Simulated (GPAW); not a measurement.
Fe:

```xyz
1
Lattice="-1.4430 1.4430 1.4430 1.4430 -1.4430 1.4430 1.4430 1.4430 -1.4430" Properties=species:S:1:pos:R:3 pbc="T T T"
Fe    0.0000    0.0000    0.0000
```

```yaml
Program: GPAW 26.7.0
Task: relaxation of cell and atoms
Functional: PBEsol
Dispersion: D4
Potentials_or_basis: PAW data sets generated in the run's folder for this functional
Cutoff: 600 eV
Basis: pw
k_mesh: 13 × 13 × 13
Occupations: fermi-dirac, width 0.05 eV
Spin: collinear spin, ferromagnetic start
Starting_moments: "[3.0] μB"
```

At the start: pressure -18.3 GPa; volume 12.02 Å³/atom.

Question: How do energy, volume and symmetry change on relaxing?

Answer: Over 4 steps the energy falls by 79.1 meV/atom and the volume is 10.81 Å³/atom (-10.0 %); space group Im-3m (No. 229, to 0.05 Å); moment 2.05 μB per cell.

Step by step:
| step | energy change (eV) | largest force (eV/Å) | pressure (GPa) | volume (Å³) |
| --- | --- | --- | --- | --- |
| 1 | 0.0000 | 0.0000 | -18.34 | 12.02 |
| 2 | -0.0625 | 0.0000 | -9.93 | 11.33 |
| 3 | -0.0775 | 0.0000 | 3.31 | 10.65 |
| 4 | -0.0791 | 0.0000 | -0.18 | 10.81 |

Final structure:
```xyz
1
Lattice="-1.3930 1.3930 1.3930 1.3930 -1.3930 1.3930 1.3930 1.3930 -1.3930" Properties=species:S:1:pos:R:3 pbc="T T T"
Fe    0.0000    0.0000    0.0000
```

Caveat: each step starts from the last one's moments, so a moment once lost doesn't come back; the real-space grid changes only in steps as the cell moves; pairwise dispersion overbinds metals, which lowers pressure and volume.

The PBEsol+D4 cell relaxation behind this needed 68 s (wall time) on one thread of Arm Neoverse V2. The host was shared, so the time is rough.
